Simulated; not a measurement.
## Polymorphs of Hf3AlN

The calculation used an electronic-structure code, DFT PBE, scalar-relativistic, plane waves, PAW. Settings: cutoff 420 eV, Γ-centred meshes spaced at most about 0.3 Å⁻¹, and about 0.25 Å⁻¹ or finer for metals (2π included), Gaussian smearing. No spin polarisation.

Energies over the elements count from the elements' standard structures at the same level (N₂ as a molecule), with no fitted energy shifts.

Temperature and zero-point effects are left out. Larger cells and other orderings weren't all tried, so the list isn't exhaustive. Spin–orbit coupling, which can matter for Hf, is left out.

Invented guesses and database cells were relaxed alike, and ends that match in structure were merged. ΔE counts from the first row. Coordination counts Al or Hf atoms around N (for each partner element, those within 1.25 times its shortest distance or 1.15 times the sum of covalent radii, where it is the nearest in units of that sum or under 1.3; a plus sign parts groups by distance over the sum of covalent radii). The ends were matched against large subsets of the Crystallography Open Database and the Materials Project, so a missing match doesn't prove that a structure is unreported.

```csv
#,reached from,type and space group,atoms,Å³/atom,coordination,ΔE (meV/atom),gap on mesh (eV),in databases
1,a Materials Project cell,Cmcm (No. 63),10,16.8,N 6,0,0.00,Materials Project
2,random cell,P-6m2 (No. 187),5,17.8,N 6,595,0.00,no match
3,random cell,P4/mmm (No. 123),5,19.2,N 4,685,0.00,no match
4,random cell,P6/mmm (No. 191),5,18.9,N 2+6,1255,0.00,no match
5,random cell,R-3m (No. 166),5,24.6,N 6,2120,0.00,no match
```

The lowest: Space group Cmcm (No. 63), orthorhombic, a = 3.322 Å, b = 11.403 Å, c = 8.897 Å. Hf on a site of symmetry m is surrounded by 2 N at 2.25 Å, 3 Al at 2.86–2.93 Å, 9 Hf at 3.02–3.32 Å and 1 Hf at 3.70 Å; around Hf on a site of symmetry m2m lie 2 N at 2.28 Å, 2 Al at 2.86 Å and 10 Hf at 3.16–3.32 Å; Al is surrounded by 8 Hf at 2.86–2.93 Å and 2 Al at 3.32 Å; around N lie 6 Hf at 2.25–2.28 Å. Its energy over the elements is −0.93 eV/atom. Whether it is stable depends on the other phases of the system, which aren't compared here. Materials Project cells can be hypothetical, and an observed structure of this formula, if there is one, may be missing.

```cif
data_structure
_symmetry_space_group_name_H-M 'P 1'
_symmetry_Int_Tables_number 1
_cell_length_a 5.9383
_cell_length_b 5.9383
_cell_length_c 8.8966
_cell_angle_alpha 90.000
_cell_angle_beta 90.000
_cell_angle_gamma 147.518
_cell_volume 168.48
loop_
_atom_site_label
_atom_site_type_symbol
_atom_site_fract_x
_atom_site_fract_y
_atom_site_fract_z
_atom_site_occupancy
Hf1 Hf 0.12848 0.87152 0.95792 1
Hf2 Hf 0.87152 0.12848 0.04208 1
Hf3 Hf 0.12848 0.87152 0.54208 1
Hf4 Hf 0.87152 0.12848 0.45792 1
Hf5 Hf 0.45709 0.54291 0.75000 1
Hf6 Hf 0.54291 0.45709 0.25000 1
Al1 Al 0.75309 0.24691 0.75000 1
Al2 Al 0.24691 0.75309 0.25000 1
N1 N 0.50000 0.50000 0.00000 1
N2 N 0.50000 0.50000 0.50000 1
```

The second: Space group P-6m2 (No. 187), hexagonal, a = 5.912 Å, c = 2.940 Å. Hf is surrounded by 2 N at 2.25 Å, 6 Hf at 2.94–2.96 Å and 4 Al at 3.30 Å; Al has 2 Al at 2.94 Å and 12 Hf at 3.30 Å; around N lie 6 Hf at 2.25 Å. Counting Al or Hf atoms around N, the first and the second both have N 6. Cells relaxed within their symmetry can be saddle points. Some candidate types were left out of the draw beforehand, so a known form may be missing.
